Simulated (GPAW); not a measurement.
# NbIr (P4/mmm) in GPAW: a series of runs

Runs on NbIr. Level: GLLB-SC. Tasks: single point, optical spectrum.

All numbers are computed with GPAW 26.7.0; they aren't measurements. Logs are shortened: lines on timing, memory, paths and dates and some standing lists are left out, and cuts for length are marked. The log counts tension as positive stress, the text compression.

## (1) Starting point

Symmetry: P4/mmm, No. 123, tetragonal system. The conventional cell has a = 2.850 Å, b = 2.850 Å, c = 3.861 Å, α = 90.00°, β = 90.00°, γ = 90.00°. Ir (site symmetry 4/mmm) has 8 Nb at 2.79 Å and 4 Ir at 2.85 Å as nearest neighbours. Nb (site symmetry 4/mmm) has 8 Ir at 2.79 Å and 4 Nb at 2.85 Å as nearest neighbours.

## (2) Single point, GLLB-SC

File run.py:

```python
from ase.dft.bandgap import bandgap
from ase.io import read, write
from gpaw import GPAW, PW

atoms = read('NbIr.cif')

calc = GPAW(mode=PW(500),
            xc='GLLBSC',
            kpts={'size': (8, 8, 6), 'gamma': True},
            occupations={'name': 'fermi-dirac', 'width': 0.05},
            nbands=27,
            maxiter=120,
            txt='gpaw.txt')
atoms.calc = calc
energy = atoms.get_potential_energy()
calc.write('gs.gpw')
write('result.traj', atoms)
print('Fermi level:', round(calc.get_fermi_level(), 4), 'eV')
print(f'Gap: {bandgap(calc)[0]:.4f} eV, direct: {bandgap(calc, direct=True)[0]:.4f} eV')
```

File NbIr.cif:

```cif
data_NbIr
_cell_length_a 2.85034744
_cell_length_b 2.85034744
_cell_length_c 3.86100000
_cell_angle_alpha 90.00000000
_cell_angle_beta 90.00000000
_cell_angle_gamma 90.00000000
_space_group_name_H-M_alt 'P4/mmm'
_space_group_name_Hall '-P 4 2'
_space_group_IT_number 123
loop_
_space_group_symop_operation_xyz
'x,y,z'
'-x,-y,-z'
'-y,x,z'
'y,-x,-z'
'-x,-y,z'
'x,y,-z'
'y,-x,z'
'-y,x,-z'
'x,-y,-z'
'-x,y,z'
'-y,-x,-z'
'y,x,z'
'-x,y,-z'
'x,-y,z'
'y,x,-z'
'-y,-x,z'
loop_
_atom_site_label
_atom_site_type_symbol
_atom_site_symmetry_multiplicity
_atom_site_Wyckoff_symbol
_atom_site_fract_x
_atom_site_fract_y
_atom_site_fract_z
_atom_site_occupancy
Ir1 Ir 1 a 0.0000000000 0.0000000000 0.0000000000 1
Nb1 Nb 1 d 0.5000000000 0.5000000000 0.5000000000 1
```

Potentials or basis: the program's PAW data sets (release 1.2.1) made for this functional, pw.

Started as:

```bash
OMP_NUM_THREADS=1 python run.py
```

gpaw.txt:

```text
___ ___ ___ _ _ _
 |   |   |_  | | | |
 | | | | | . | | | |
 |__ |  _|___|_____|  26.7.0
 |___|_|

Input parameters:
  kpts: {gamma: True,
         size: (8, 8, 6)}
  maxiter: 120
  mode: {ecut: 500.0,
         name: pw}
  nbands: 27
  occupations: {name: fermi-dirac,
                width: 0.05}
  xc: GLLBSC

System changes: positions, numbers, cell, pbc, initial_charges, initial_magmoms

Initialize ...

species:
  Ir:
    name:    Iridium
    Z:       77.0
    valence: 15
    core:    62
    charge:  0.0  # [|e|]
    compensation charges:
      type: gauss
      rc: 0.40  # [Å]
      lmax: 2
    cutoffs:
      filter: 2.40  # [Å]
      core: 2.36  # [Å]
    projectors
    | kind |    occ | energy [eV] | rcut [Å] |
    |------|--------|-------------|----------|
    |   6s |  2.000 |      -9.603 |    1.296 |
    |   5p |  6.000 |     -57.589 |    1.328 |
    |   6p |  0.000 |      -3.720 |    1.328 |
    |   5d |  7.000 |     -10.297 |    1.286 |
    |    s |        |      17.608 |    1.296 |
    |    d |        |      16.914 |    1.286 |

    Using partial waves for Ir as LCAO basis

  Nb:
    name:    Niobium
    Z:       41.0
    valence: 13
    core:    28
    charge:  0.0  # [|e|]
    compensation charges:
      type: gauss
      rc: 0.40  # [Å]
      lmax: 2
    cutoffs:
      filter: 2.35  # [Å]
      core: 1.51  # [Å]
    projectors
    | kind |    occ | energy [eV] | rcut [Å] |
    |------|--------|-------------|----------|
    |   4s |  2.000 |     -59.170 |    1.323 |
    |   5s |  1.000 |      -5.831 |    1.323 |
    |   4p |  6.000 |     -35.567 |    1.323 |
    |   5p |  0.000 |      -2.401 |    1.323 |
    |   4d |  4.000 |      -4.656 |    1.244 |
    |    d |        |      22.556 |    1.244 |

    Using partial waves for Nb as LCAO basis

Reference energy: -588198.598683  # eV

Spin-paired calculation

Convergence criteria:
 Maximum [total energy] change in last 3 cyles: 0.0005 eV / valence electron
 Maximum integral of absolute [dens]ity change: 0.0001 electrons / valence electron
 Maximum integral of absolute [eigenst]ate change: 4e-08 eV^2 / valence electron
 Maximum number of scf [iter]ations: 120
 (Square brackets indicate name in SCF output, whereas a 'c' in
 the SCF output indicates the quantity has converged.)

Symmetries present (total): 16

  ( 1  0  0)  ( 1  0  0)  ( 1  0  0)  ( 1  0  0)  ( 0  1  0)  ( 0  1  0)
  ( 0  1  0)  ( 0  1  0)  ( 0 -1  0)  ( 0 -1  0)  ( 1  0  0)  ( 1  0  0)
  ( 0  0  1)  ( 0  0 -1)  ( 0  0  1)  ( 0  0 -1)  ( 0  0  1)  ( 0  0 -1)

  ( 0  1  0)  ( 0  1  0)  ( 0 -1  0)  ( 0 -1  0)  ( 0 -1  0)  ( 0 -1  0)
  (-1  0  0)  (-1  0  0)  ( 1  0  0)  ( 1  0  0)  (-1  0  0)  (-1  0  0)
  ( 0  0  1)  ( 0  0 -1)  ( 0  0  1)  ( 0  0 -1)  ( 0  0  1)  ( 0  0 -1)

  (-1  0  0)  (-1  0  0)  (-1  0  0)  (-1  0  0)
  ( 0  1  0)  ( 0  1  0)  ( 0 -1  0)  ( 0 -1  0)
  ( 0  0  1)  ( 0  0 -1)  ( 0  0  1)  ( 0  0 -1)

384 k-points: 8 x 8 x 6 Monkhorst-Pack grid + [1/16,1/16,1/12]
60 k-points in the irreducible part of the Brillouin zone
       k-points in crystal coordinates                weights
   0:     0.00000000    0.00000000    0.00000000          1/384
   1:     0.00000000    0.00000000    0.16666667          2/384
   2:     0.00000000    0.00000000    0.33333333          2/384
   3:     0.00000000    0.00000000    0.50000000          1/384
   4:     0.12500000    0.00000000    0.00000000          4/384
   5:     0.12500000    0.00000000    0.16666667          8/384
   6:     0.12500000    0.00000000    0.33333333          8/384
   7:     0.12500000    0.00000000    0.50000000          4/384
   8:     0.12500000    0.12500000    0.00000000          4/384
   9:     0.12500000    0.12500000    0.16666667          8/384
          ...
  59:     0.50000000    0.50000000    0.50000000          1/384

Wave functions: Plane wave expansion
  Cutoff energy: 500.000 eV
  Number of coefficients (min, max): 784, 812
  Pulay-stress correction: 0.000000 eV/Ang^3 (de/decut=0.000000)
  Using FFTW library
  ScaLapack parameters: grid=1x1, blocksize=None
  Wavefunction extrapolation:
    Improved wavefunction reuse through dual PAW basis

Occupation numbers: Fermi-Dirac:
  width: 0.0500  # eV

Eigensolver
   Davidson(niter=2)

Densities:
  Coarse grid: 15*15*20 grid
  Fine grid: 30*30*40 grid
  Total Charge: 0.000000

Density mixing:
  Method: separate
  Backend: msr1
  Linear mixing parameter: 0.05
  old densities: 10
  Width of damping distribution: 1.1
  Damping of long wavelength oscillations: 20

Hamiltonian:
  XC and Coulomb potentials evaluated on a 30*30*40 grid
  Using the GLLBSC Exchange-Correlation functional
  External potential:
    NoExternalPotential

XC parameters: GLLBSC functional being used consists of
  -----------------------------------------------------------------------
  | Weight | Module     | Description                                   |
  -----------------------------------------------------------------------
  |  1.000 | SCREENING  | GGA_X_PBE_SOL with 2 nearest neighbor stencil |
  |  1.000 | RESPONSE   | eps=0.0500 eV                                 |
  |  1.000 | XC         | GGA_C_PBE_SOL with 2 nearest neighbor stencil |
  -----------------------------------------------------------------------

Number of atoms: 2
Number of atomic orbitals: 25
Number of bands in calculation: 27
Number of valence electrons: 28
Bands to converge: occupied

... initialized

Initializing position-dependent things.

Density initialized from atomic densities
Creating initial wave functions:
  25 bands from LCAO basis set
  2 bands from random numbers

   .------.
  /|      |
 * |      |
 | |      |
 | |  Nb  |
 | .------.
 |/      /
 Ir-----*

Atomic positions and initial magnetic moments

Positions:
   0 Ir     0.000000    0.000000    0.000000    ( 0.0000,  0.0000,  0.0000)
   1 Nb     1.425174    1.425174    1.930500    ( 0.0000,  0.0000,  0.0000)

Unit cell:
           periodic     x           y           z      points  spacing
  1. axis:    yes    2.850347    0.000000    0.000000    15     0.1900
  2. axis:    yes    0.000000    2.850347    0.000000    15     0.1900
  3. axis:    yes    0.000000    0.000000    3.861000    20     0.1930

  Lengths:   2.850347   2.850347   3.861000
  Angles:   90.000000  90.000000  90.000000

Effective grid spacing dv^(1/3) = 0.1910

iter:   1   -27.188910
iter:   2   -26.005231   -1.13  -1.16
iter:   3   -23.882436   -1.59  -1.26
iter:   4   -23.542169   -2.47  -1.46
iter:   5   -22.780975   -2.56  -1.59
iter:   6   -22.578843   -3.38  -2.19
iter:   7   -22.594804   -4.21  -2.69
iter:   8   -22.596318   -5.40  -2.85
iter:   9   -22.597766c  -5.77  -2.88
iter:  10   -22.599412c  -6.34  -2.95
iter:  11   -22.595762c  -5.40  -3.00
iter:  12   -22.595151c  -5.35  -3.36
iter:  13   -22.595867c  -6.76  -3.81
iter:  14   -22.595824c  -7.35  -4.40c
iter:  15   -22.595403c  -7.49c -4.41c

Converged after 15 iterations.

Dipole moment: (-0.000000, -0.000000, -0.000000) |e|*Ang

Energy contributions relative to reference atoms: (reference = -588198.598683)

Kinetic:        +54.713634
Potential:      -56.540815
External:        +0.000000
XC:             -20.276521
Entropy (-ST):   -0.016468
Local:           -0.483467
SIC:             +0.000000
--------------------------
Free energy:    -22.603637
Extrapolated:   -22.595403

GLLBSC response reference energy: 11.96196 eV (from Fermi level)

Showing only first 2 kpts
 Kpt  Band  Eigenvalues  Occupancy
  0    12     11.00172    2.00000
  0    13     11.52890    1.99966
  0    14     13.56341    0.00000
  0    15     15.71029    0.00000

  1    12     10.64795    2.00000
  1    13     11.57846    1.99908
  1    14     12.89479    0.00000
  1    15     14.85193    0.00000

Fermi level: 11.96242

No gap
No difference between direct/indirect transitions
Writing to gs.gpw (mode='')
```

It took 25 s on 1 thread of Arm Neoverse V1, shared host; peak memory 0.17 GiB.

What came out:

```
Band gap on the k mesh, Kohn-Sham part alone : none (metal or under the smearing width)
```

Levels at points of the mesh, in eV from the Fermi level:
```csv
k point,band 12,band 13,band 14,band 15,band 16,band 17
"(0.00, 0.00, 0.00)",-2.33,-0.96,-0.43,1.60,3.75,4.70
"(0.00, 0.00, 0.50)",-2.15,-1.47,-1.47,-0.22,1.21,1.99
"(0.50, 0.00, 0.00)",-1.95,-1.73,-1.43,-1.17,1.36,2.73
"(0.50, 0.00, 0.50)",-2.42,-0.37,0.55,1.17,1.66,3.74
"(0.50, 0.50, 0.00)",1.41,2.07,2.84,2.84,4.45,4.45
"(0.50, 0.50, 0.50)",-2.04,-2.04,-1.48,1.42,2.83,6.12
```

Caveat: a model potential gives levels but no total energy.

## (3) Optical spectrum, GLLB-SC

Edit run.py of step 2 so:

```diff
@@ -3,2 +3,3 @@
 from gpaw import GPAW, PW
+from gpaw.response.df import DielectricFunction
 
@@ -11,3 +12,4 @@
             nbands=27,
-            maxiter=120,
+            convergence={'density': 1e-06},
+            maxiter=150,
             txt='gpaw.txt')
@@ -19 +21,11 @@
 print(f'Gap: {bandgap(calc)[0]:.4f} eV, direct: {bandgap(calc, direct=True)[0]:.4f} eV')
+
+dense = calc.fixed_density(kpts={'size': (23, 23, 17), 'gamma': True},
+                           nbands=36, convergence={'bands': 30, 'eigenstates': 1e-7},
+                           update_fermi_level=True, txt='dense.txt')
+dense.write('dense.gpw', mode='all')
+
+df = DielectricFunction('dense.gpw', frequencies={'type': 'nonlinear', 'domega0': 0.05, 'omega2': 10},
+                        eta=0.1, ecut=50, nbands=30, rate='eta', txt='df.txt')
+for direction in ['x', 'z']:
+    df.get_dielectric_function(xc='ALDA', direction=direction, filename=f'df_{direction}.csv')
```

NbIr.cif is that of step 2.

Potentials or basis: the program's PAW data sets (release 1.2.1) made for this functional, pw.

Started as:

```bash
OMP_NUM_THREADS=1 python run.py
```

gpaw.txt:

```text
___ ___ ___ _ _ _
 |   |   |_  | | | |
 | | | | | . | | | |
 |__ |  _|___|_____|  26.7.0
 |___|_|

Input parameters:
  convergence: {density: 1e-06}
  kpts: {gamma: True,
         size: (8, 8, 6)}
  maxiter: 150
  mode: {ecut: 500.0,
         name: pw}
  nbands: 27
  occupations: {name: fermi-dirac,
                width: 0.05}
  xc: GLLBSC

System changes: positions, numbers, cell, pbc, initial_charges, initial_magmoms

Initialize ...

species:
  Ir:
    name:    Iridium
    Z:       77.0
    valence: 15
    core:    62
    charge:  0.0  # [|e|]
    compensation charges:
      type: gauss
      rc: 0.40  # [Å]
      lmax: 2
    cutoffs:
      filter: 2.40  # [Å]
      core: 2.36  # [Å]
    projectors
    | kind |    occ | energy [eV] | rcut [Å] |
    |------|--------|-------------|----------|
    |   6s |  2.000 |      -9.603 |    1.296 |
    |   5p |  6.000 |     -57.589 |    1.328 |
    |   6p |  0.000 |      -3.720 |    1.328 |
    |   5d |  7.000 |     -10.297 |    1.286 |
    |    s |        |      17.608 |    1.296 |
    |    d |        |      16.914 |    1.286 |

    Using partial waves for Ir as LCAO basis

  Nb:
    name:    Niobium
    Z:       41.0
    valence: 13
    core:    28
    charge:  0.0  # [|e|]
    compensation charges:
      type: gauss
      rc: 0.40  # [Å]
[... 96 lines left out ...]
  |  1.000 | SCREENING  | GGA_X_PBE_SOL with 2 nearest neighbor stencil |
  |  1.000 | RESPONSE   | eps=0.0500 eV                                 |
  |  1.000 | XC         | GGA_C_PBE_SOL with 2 nearest neighbor stencil |
  -----------------------------------------------------------------------

Number of atoms: 2
Number of atomic orbitals: 25
Number of bands in calculation: 27
Number of valence electrons: 28
Bands to converge: occupied

... initialized

Initializing position-dependent things.

Density initialized from atomic densities
Creating initial wave functions:
  25 bands from LCAO basis set
  2 bands from random numbers

   .------.
  /|      |
 * |      |
 | |      |
 | |  Nb  |
 | .------.
 |/      /
 Ir-----*

Atomic positions and initial magnetic moments

Positions:
   0 Ir     0.000000    0.000000    0.000000    ( 0.0000,  0.0000,  0.0000)
   1 Nb     1.425174    1.425174    1.930500    ( 0.0000,  0.0000,  0.0000)

Unit cell:
           periodic     x           y           z      points  spacing
  1. axis:    yes    2.850347    0.000000    0.000000    15     0.1900
  2. axis:    yes    0.000000    2.850347    0.000000    15     0.1900
  3. axis:    yes    0.000000    0.000000    3.861000    20     0.1930

  Lengths:   2.850347   2.850347   3.861000
  Angles:   90.000000  90.000000  90.000000

Effective grid spacing dv^(1/3) = 0.1910

iter:   1   -27.188910
iter:   2   -26.005231   -1.13  -1.16
iter:   3   -23.882436   -1.59  -1.26
iter:   4   -23.542169   -2.47  -1.46
iter:   5   -22.780975   -2.56  -1.59
iter:   6   -22.578843   -3.38  -2.19
iter:   7   -22.594804   -4.21  -2.69
iter:   8   -22.596318   -5.40  -2.85
iter:   9   -22.597766c  -5.77  -2.88
iter:  10   -22.599412c  -6.34  -2.95
iter:  11   -22.595762c  -5.40  -3.00
iter:  12   -22.595151c  -5.35  -3.36
iter:  13   -22.595867c  -6.76  -3.81
iter:  14   -22.595824c  -7.35  -4.40
iter:  15   -22.595403c  -7.49c -4.41
iter:  16   -22.595510c  -8.97c -4.72
iter:  17   -22.595656c  -8.77c -4.93
iter:  18   -22.595659c -10.24c -5.65
iter:  19   -22.595666c -11.39c -6.47c

Converged after 19 iterations.

Dipole moment: (-0.000000, -0.000000, -0.000000) |e|*Ang

Energy contributions relative to reference atoms: (reference = -588198.598683)

Kinetic:        +54.677999
Potential:      -56.507942
External:        +0.000000
XC:             -20.274081
Entropy (-ST):   -0.016465
Local:           -0.483410
SIC:             +0.000000
--------------------------
Free energy:    -22.603898
Extrapolated:   -22.595666

GLLBSC response reference energy: 11.96229 eV (from Fermi level)

Showing only first 2 kpts
 Kpt  Band  Eigenvalues  Occupancy
  0    12     11.00159    2.00000
  0    13     11.52828    1.99966
  0    14     13.56317    0.00000
  0    15     15.71010    0.00000

  1    12     10.64784    2.00000
  1    13     11.57782    1.99908
  1    14     12.89451    0.00000
  1    15     14.85178    0.00000

Fermi level: 11.96228

No gap
No difference between direct/indirect transitions
Writing to gs.gpw (mode='')
```

It took 5.2 min on 1 thread of Arm Neoverse V1, shared host; peak memory 1.1 GiB.

Results:

```
Band gap on the k mesh, Kohn-Sham part alone : none (metal or under the smearing width)
```

Dielectric function (mean over the directions given):
```tsv
energy (eV)	real part	imaginary part
0.51	-135.05	93.20
1.15	-20.46	15.98
1.77	10.02	16.34
2.42	6.36	26.23
3.04	-3.55	21.20
3.69	-2.16	13.77
4.30	-2.02	12.83
4.94	-2.75	11.48
5.53	-3.82	11.02
6.15	-4.61	7.76
6.87	-3.59	5.54
7.55	-2.51	4.95
8.16	-2.58	4.15
8.80	-1.95	3.52
9.47	-2.10	3.54
10.06	-1.64	2.63
10.67	-1.52	2.38
11.31	-1.03	1.98
11.96	-0.82	2.10
12.53	-0.78	1.86
13.36	-0.22	1.63
13.97	0.07	1.62
14.61	0.15	1.78
15.26	0.14	1.86
15.94	0.05	2.09
16.64	-0.16	2.00
17.36	-0.52	2.05
18.12	-0.64	1.56
18.90	-0.65	1.38
19.87	-0.58	1.04
```

Caveat: the intraband term hangs on this k mesh; a model potential gives levels but no total energy; the long-wavelength limit can be off by several per cent where d states take part; response on these states lacks terms of the Hamiltonian; these spectra lack excitons.
